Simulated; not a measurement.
TaSe2:

```
Ta Se
1.0
     3.50985    0.00000    0.00000
    -1.75492    3.03962    0.00000
     0.00000    0.00000    6.59960
Ta Se
1 2
Direct
  0.00000 0.00000 0.00000
  0.33333 0.66667 0.24661
  0.66667 0.33333 0.75339
```

The cell is a database's computed one.

| Property | Result |
| --- | --- |
| Program | unnamed code |
| Task | relaxation of cell and atoms |
| Functional | RPBE |
| Dispersion | D4 |
| Potentials or basis | built-in PAW |
| Cutoff | 420 eV (not typed: the program's choice for these potentials) |
| k mesh | 9 × 9 × 4 |
| Occupations | fermi-dirac, width 0.05 eV |
| Spin | no spin polarisation |

At the start: volume 23.47 Å³/atom.

Q: Where does the relaxation end?

A: It ends after 8 steps and the volume is 20.80 Å³/atom (-11.4 %); space group P-3m1 (No. 164, to 0.05 Å).

Step by step:
| step | energy change (eV) | largest force (eV/Å) | volume (Å³) |
| --- | --- | --- | --- |
| 1 | 0.0000 | 0.3802 | 70.41 |
| 2 | -0.0489 | 0.6160 | 62.28 |
| 3 | -0.1082 | 0.0960 | 63.55 |
| 4 | -0.1122 | 0.0084 | 61.91 |
| 5 | -0.1127 | 0.0354 | 62.37 |
| 6 | -0.1128 | 0.0116 | 62.45 |
| 7 | -0.1128 | 0.0001 | 62.41 |
| 8 | -0.1120 | 0.0003 | 62.41 |

Final structure:
```
Ta Se
1.0
     3.43018    0.00000    0.00000
    -1.71509    2.97062    0.00000
     0.00000    0.00000    6.12515
Ta Se
1 2
Direct
  0.00000 0.00000 0.00000
  0.33333 0.66667 0.27397
  0.66667 0.33333 0.72603
```

Caveat: the plane-wave basis is chosen anew once the cell has moved, so the energies of steps on either side of that aren't comparable; the PAW data sets come from PBE, with cores solved anew for the run's functional, which leaves a small shift of forces and pressure.

The RPBE+D4 cell relaxation behind this (3 atoms in its input) took 5.8 s of wall time on 2 threads of AMD EPYC 9R45 (Zen 5), with a peak memory of 0.45 GiB. Command: `dft run input.yaml --threads 2 --pin off --max-ram 5632MiB --backend cpu --events-out ev --progress --plain --runs-dir out`. The host was shared, and the program was a development build.
